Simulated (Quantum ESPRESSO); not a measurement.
# AlAs (P6_3mc) in Quantum ESPRESSO: settings compared, part 2 of 3

Quantum ESPRESSO 7.5.

### 3 Band structure, PBEsol

pw.in reads:

```
&CONTROL
  calculation = 'scf'
  prefix = 'pwscf'
  outdir = './tmp'
  pseudo_dir = './pseudo'
  tprnfor = .true.
  tstress = .true.
  disk_io = 'low'
/
&SYSTEM
  ibrav = 0
  celldm(1) = 8
  nat = 4
  ntyp = 2
  ecutwfc = 45
  ecutrho = 360
  nbnd = 14
  occupations = 'smearing'
  smearing = 'fd'
  degauss = 0.00367493
/
&ELECTRONS
  conv_thr = 8d-10
  electron_maxstep = 120
  mixing_beta = 0.5
/
ATOMIC_SPECIES
As    74.9216 as_pbesol_v1.uspp.F.UPF
Al    26.9815 al_pbesol_v1.uspp.F.UPF
CELL_PARAMETERS alat
  0.9454285751389   0.0000000000000   0.0000000000000
 -0.4727142875694   0.8187651635369   0.0000000000000
  0.0000000000000   0.0000000000000   1.5537812438993
ATOMIC_POSITIONS crystal
As     0.6666666667    0.3333333333    0.8753170000
As     0.3333333333    0.6666666667    0.3753170000
Al     0.6666666667    0.3333333333    0.5006830000
Al     0.3333333333    0.6666666667    0.0006830000
K_POINTS automatic
8 8 4 0 0 0
```

bands.in reads:

```
&CONTROL
  calculation = 'bands'
  prefix = 'pwscf'
  outdir = './tmp'
  pseudo_dir = './pseudo'
  disk_io = 'low'
  verbosity = 'high'
/
&SYSTEM
  ibrav = 0
  celldm(1) = 8
  nat = 4
  ntyp = 2
  ecutwfc = 45
  ecutrho = 360
  nbnd = 14
  occupations = 'smearing'
  smearing = 'fd'
  degauss = 0.00367493
/
&ELECTRONS
  conv_thr = 1d-08
  electron_maxstep = 120
  mixing_beta = 0.5
  diago_full_acc = .true.
  startingwfc = 'random'
/
ATOMIC_SPECIES
As    74.9216 as_pbesol_v1.uspp.F.UPF
Al    26.9815 al_pbesol_v1.uspp.F.UPF
CELL_PARAMETERS alat
  0.9454285751389   0.0000000000000   0.0000000000000
 -0.4727142875694   0.8187651635369   0.0000000000000
  0.0000000000000   0.0000000000000   1.5537812438993
ATOMIC_POSITIONS crystal
As     0.6666666667    0.3333333333    0.8753170000
As     0.3333333333    0.6666666667    0.3753170000
Al     0.6666666667    0.3333333333    0.5006830000
Al     0.3333333333    0.6666666667    0.0006830000
K_POINTS crystal
60
 0.0000000000  0.0000000000  0.0000000000 1
 0.0625000000  0.0000000000  0.0000000000 1
 0.1250000000  0.0000000000  0.0000000000 1
 0.1875000000  0.0000000000  0.0000000000 1
 0.2500000000  0.0000000000  0.0000000000 1
 0.3125000000  0.0000000000  0.0000000000 1
 0.3750000000  0.0000000000  0.0000000000 1
 0.4375000000  0.0000000000  0.0000000000 1
 0.5000000000  0.0000000000  0.0000000000 1
 0.4583333333  0.0833333333  0.0000000000 1
 0.4166666667  0.1666666667  0.0000000000 1
 0.3750000000  0.2500000000  0.0000000000 1
 0.3333333333  0.3333333333  0.0000000000 1
 0.2962962963  0.2962962963  0.0000000000 1
 0.2592592593  0.2592592593  0.0000000000 1
 0.2222222222  0.2222222222  0.0000000000 1
 0.1851851852  0.1851851852  0.0000000000 1
 0.1481481481  0.1481481481  0.0000000000 1
 0.1111111111  0.1111111111  0.0000000000 1
 0.0740740741  0.0740740741  0.0000000000 1
 0.0370370370  0.0370370370  0.0000000000 1
 0.0000000000  0.0000000000  0.0000000000 1
 0.0000000000  0.0000000000  0.1250000000 1
 0.0000000000  0.0000000000  0.2500000000 1
 0.0000000000  0.0000000000  0.3750000000 1
 0.0000000000  0.0000000000  0.5000000000 1
 0.0625000000  0.0000000000  0.5000000000 1
 0.1250000000  0.0000000000  0.5000000000 1
 0.1875000000  0.0000000000  0.5000000000 1
 0.2500000000  0.0000000000  0.5000000000 1
 0.3125000000  0.0000000000  0.5000000000 1
 0.3750000000  0.0000000000  0.5000000000 1
 0.4375000000  0.0000000000  0.5000000000 1
 0.5000000000  0.0000000000  0.5000000000 1
 0.4666666667  0.0666666667  0.5000000000 1
 0.4333333333  0.1333333333  0.5000000000 1
 0.4000000000  0.2000000000  0.5000000000 1
 0.3666666667  0.2666666667  0.5000000000 1
 0.3333333333  0.3333333333  0.5000000000 1
 0.3030303030  0.3030303030  0.5000000000 1
 0.2727272727  0.2727272727  0.5000000000 1
 0.2424242424  0.2424242424  0.5000000000 1
 0.2121212121  0.2121212121  0.5000000000 1
 0.1818181818  0.1818181818  0.5000000000 1
 0.1515151515  0.1515151515  0.5000000000 1
 0.1212121212  0.1212121212  0.5000000000 1
 0.0909090909  0.0909090909  0.5000000000 1
 0.0606060606  0.0606060606  0.5000000000 1
 0.0303030303  0.0303030303  0.5000000000 1
 0.0000000000  0.0000000000  0.5000000000 1
 0.5000000000  0.0000000000  0.5000000000 1
 0.5000000000  0.0000000000  0.3750000000 1
 0.5000000000  0.0000000000  0.2500000000 1
 0.5000000000  0.0000000000  0.1250000000 1
 0.5000000000  0.0000000000  0.0000000000 1
 0.3333333333  0.3333333333  0.0000000000 1
 0.3333333333  0.3333333333  0.1250000000 1
 0.3333333333  0.3333333333  0.2500000000 1
 0.3333333333  0.3333333333  0.3750000000 1
 0.3333333333  0.3333333333  0.5000000000 1
```

Potentials or basis: GBRV 1.5 PBEsol.

On the command line:

```
OMP_NUM_THREADS=1 mpirun -n 2 pw.x -nk 2 -in pw.in > pw.out
OMP_NUM_THREADS=1 mpirun -n 2 pw.x -nk 2 -in bands.in > bands.out
```

pw.out:

```text
This program is part of the open-source Quantum ESPRESSO suite
     for quantum simulation of materials; please cite
[... 13 lines left out ...]
     --------------------
     sticks:   dense  smooth     PW     G-vecs:    dense   smooth      PW
     Sum        1417     703    211                71115    25079    4007

     Using Slab Decomposition

     bravais-lattice index     =            0
     lattice parameter (alat)  =       8.0000  a.u.
     unit-cell volume          =     615.8117 (a.u.)^3
     number of atoms/cell      =            4
     number of atomic types    =            2
     number of electrons       =        16.00
     number of Kohn-Sham states=           14
     kinetic-energy cutoff     =      45.0000  Ry
     charge density cutoff     =     360.0000  Ry
     scf convergence threshold =      8.0E-10
     mixing beta               =       0.5000
     number of iterations used =            8  plain     mixing
     Exchange-correlation= SLA  PW   PSX  PSC
                           (   1   4  10   8   0   0   0)

     celldm(1)=   8.000000  celldm(2)=   0.000000  celldm(3)=   0.000000
     celldm(4)=   0.000000  celldm(5)=   0.000000  celldm(6)=   0.000000

     crystal axes: (cart. coord. in units of alat)
               a(1) = (   0.945429   0.000000   0.000000 )
               a(2) = (  -0.472714   0.818765   0.000000 )
               a(3) = (   0.000000   0.000000   1.553781 )

     reciprocal axes: (cart. coord. in units 2 pi/alat)
               b(1) = (  1.057721  0.610676 -0.000000 )
               b(2) = (  0.000000  1.221351  0.000000 )
               b(3) = (  0.000000 -0.000000  0.643591 )

     PseudoPot. # 1 for As read from file:
     as_pbesol_v1.uspp.F.UPF
     Pseudo is Ultrasoft + core correction, Zval =  5.0
     Generated by new atomic code, or converted to UPF format
     Using radial grid of  875 points,  6 beta functions with:
                l(1) =   0
                l(2) =   0
                l(3) =   1
                l(4) =   1
                l(5) =   2
                l(6) =   2
     Q(r) pseudized with  8 coefficients,  rinner =    1.300   1.300   1.300
                                                       1.300   1.300

     PseudoPot. # 2 for Al read from file:
     al_pbesol_v1.uspp.F.UPF
     Pseudo is Ultrasoft + core correction, Zval =  3.0
     Generated by new atomic code, or converted to UPF format
     Using radial grid of  893 points,  3 beta functions with:
                l(1) =   0
                l(2) =   1
                l(3) =   2
[... 20 lines left out ...]
        k(    2) = (   0.0000000   0.0000000   0.1608978), wk =   0.0156250
        k(    3) = (   0.0000000   0.0000000  -0.3217956), wk =   0.0078125
        k(    4) = (   0.0000000   0.1526689   0.0000000), wk =   0.0468750
        k(    5) = (   0.0000000   0.1526689   0.1608978), wk =   0.0937500
        k(    6) = (   0.0000000   0.1526689  -0.3217956), wk =   0.0468750
[... 22 lines left out ...]
        k(   29) = (   0.2644303   0.6106757   0.1608978), wk =   0.0937500
        k(   30) = (   0.2644303   0.6106757  -0.3217956), wk =   0.0468750

     Dense  grid:    71115 G-vectors     FFT dimensions: (  45,  45,  80)

     Smooth grid:    25079 G-vectors     FFT dimensions: (  36,  36,  54)

     Initial potential from superposition of free atoms

     starting charge      15.9948, renormalised to      16.0000
     Starting wfcs are   16 randomized atomic wfcs

     Self-consistent Calculation

     iteration #  1     ecut=    45.00 Ry     beta= 0.50
     Davidson diagonalization with overlap
     ethr =  1.00E-02,  avg # of iterations =  3.5

     Threshold (ethr) on eigenvalues was too large:
     Diagonalizing with lowered threshold

     Davidson diagonalization with overlap
     ethr =  7.67E-04,  avg # of iterations =  1.5

     total energy              =     -93.40648699 Ry
     estimated scf accuracy    <       0.12466722 Ry
[... 43 lines left out ...]
     iteration #  8     ecut=    45.00 Ry     beta= 0.50
     Davidson diagonalization with overlap
     ethr =  1.61E-10,  avg # of iterations =  2.9

     End of self-consistent calculation

          k = 0.0000 0.0000 0.0000 (  3087 PWs)   bands (ev):

    -7.1608  -5.7454  -0.8818   3.8440   3.8440   4.7025   4.8281   4.8281
     6.5223   6.7414   8.7547   8.7547   9.2009  10.3751
[... 53 lines left out ...]
    -5.6961  -5.6961  -0.3148  -0.3148   2.9043   2.9043   3.2441   3.2441
     6.8743   6.8743   8.3074   8.3074  11.5410  11.5410

          k = 0.0000-0.6107 0.0000 (  3134 PWs)   bands (ev):

    -5.7725  -5.1954  -0.7130   0.1058   1.2277   2.5547   2.7193   3.9048
     6.4683   7.7809   8.5387   9.3662  10.6817  11.5026

          k = 0.0000-0.6107 0.1609 (  3138 PWs)   bands (ev):

    -5.6872  -5.2755  -0.8508  -0.2841   1.8793   2.7035   3.2136   3.6338
     6.6580   6.6937   8.6427   9.1924  10.0054  11.1312

          k = 0.0000-0.6107-0.3218 (  3160 PWs)   bands (ev):

    -5.4793  -5.4793  -0.7680  -0.7680   3.0543   3.0543   3.1134   3.1134
     6.6680   6.6681   7.8679   7.8679  11.6015  11.6015

          k = 0.1322 0.2290 0.0000 (  3132 PWs)   bands (ev):
[... 71 lines left out ...]
    -5.3377  -5.3377  -0.6004  -0.6004   1.5187   1.5187   3.4590   3.4590
     7.4167   7.4167   9.4266   9.4266  10.5638  10.5638

     the Fermi energy is     5.6318 ev

!    total energy              =     -93.41954295 Ry
     estimated scf accuracy    <          5.6E-10 Ry
     smearing contrib. (-TS)   =      -0.00000000 Ry
     internal energy E=F+TS    =     -93.41954295 Ry

     The total energy is F=E-TS. E is the sum of the following terms:
     one-electron contribution =       7.91656882 Ry
     hartree contribution      =       3.29516052 Ry
     xc contribution           =     -71.09938042 Ry
     ewald contribution        =     -33.53189187 Ry

     convergence has been achieved in   8 iterations

     Forces acting on atoms (cartesian axes, Ry/au):

     atom    1 type  1   force =     0.00000000    0.00000000   -0.00031462
     atom    2 type  1   force =     0.00000000    0.00000000   -0.00031462
     atom    3 type  2   force =     0.00000000   -0.00000000    0.00031462
     atom    4 type  2   force =     0.00000000    0.00000000    0.00031462

     Total force =     0.000629     Total SCF correction =     0.000003

     Computing stress (Cartesian axis) and pressure

          total   stress  (Ry/bohr**3)                   (kbar)     P=        2.67
   0.00001897  -0.00000000   0.00000000            2.79       -0.00        0.00
  -0.00000000   0.00001897   0.00000000           -0.00        2.79        0.00
  -0.00000000  -0.00000000   0.00001660           -0.00       -0.00        2.44

=------------------------------------------------------------------------------=
   JOB DONE.
=------------------------------------------------------------------------------=
```

bands.out:

```text
This program is part of the open-source Quantum ESPRESSO suite
     for quantum simulation of materials; please cite
         "P. Giannozzi et al., J. Phys.:Condens. Matter 21 395502 (2009);
         "P. Giannozzi et al., J. Phys.:Condens. Matter 29 465901 (2017);
         "P. Giannozzi et al., J. Chem. Phys. 152 154105 (2020);
[... 415 lines left out ...]
    -7.1608  -5.7453  -0.8818   3.8440   3.8440   4.7026   4.8281   4.8281
     6.5223   6.7414   8.7548   8.7548   9.2009  10.3751
[... 293 lines left out ...]
    -5.3052  -5.3052  -0.5822  -0.5822   1.3365   1.3365   3.4975   3.4975
     7.4522   7.4522   9.3306   9.3306  11.5301  11.5301

=------------------------------------------------------------------------------=
   JOB DONE.
=------------------------------------------------------------------------------=
```

Wall time 47 s (2 MPI ranks of AMD EPYC 7R43 (Zen 3), shared host); peak memory 0.42 GiB.

What came out:

```yaml
Free_energy: -1271.0376 eV
Pressure: 0.3 GPa
Largest_force: 0.008 eV/Å
Band_gap_on_the_k_mesh: 1.64 eV, indirect (least direct gap 1.69 eV)
Band_gap_along_the_path: 1.60 eV, indirect (least direct gap 1.69 eV)
```

Forces on the atoms (eV/Å):
```
As   0.000  0.000 -0.008
As   0.000  0.000 -0.008
Al   0.000  0.000  0.008
Al   0.000  0.000  0.008
```

Levels at the corners of the path, in eV from the valence-band top:
```tsv
point	band 5	band 6	band 7	band 8	band 9	band 10	band 11	band 12
Γ	-0.98	-0.13	0.00	0.00	1.69	1.91	3.93	3.93
M	-3.60	-2.27	-2.11	-0.92	1.64	2.95	3.71	4.54
K	-4.13	-2.68	-2.68	-2.50	2.06	5.79	5.79	6.15
Γ	-0.98	-0.13	0.00	0.00	1.69	1.91	3.93	3.93
A	-0.55	-0.55	-0.55	-0.55	2.46	2.46	4.51	4.51
L	-1.77	-1.77	-1.71	-1.71	1.84	1.84	3.04	3.04
H	-3.49	-3.49	-1.33	-1.33	2.62	2.62	4.50	4.50
A	-0.55	-0.55	-0.55	-0.55	2.46	2.46	4.51	4.51
L	-1.77	-1.77	-1.71	-1.71	1.84	1.84	3.04	3.04
M	-3.60	-2.27	-2.11	-0.92	1.64	2.95	3.71	4.54
K	-4.13	-2.68	-2.68	-2.50	2.06	5.79	5.79	6.15
H	-3.49	-3.49	-1.33	-1.33	2.62	2.62	4.50	4.50
```

Caveat: some levels on the path didn't converge. PBEsol gaps usually lie below the measured ones, often by a third to a half.

[end of part 2 of 3]
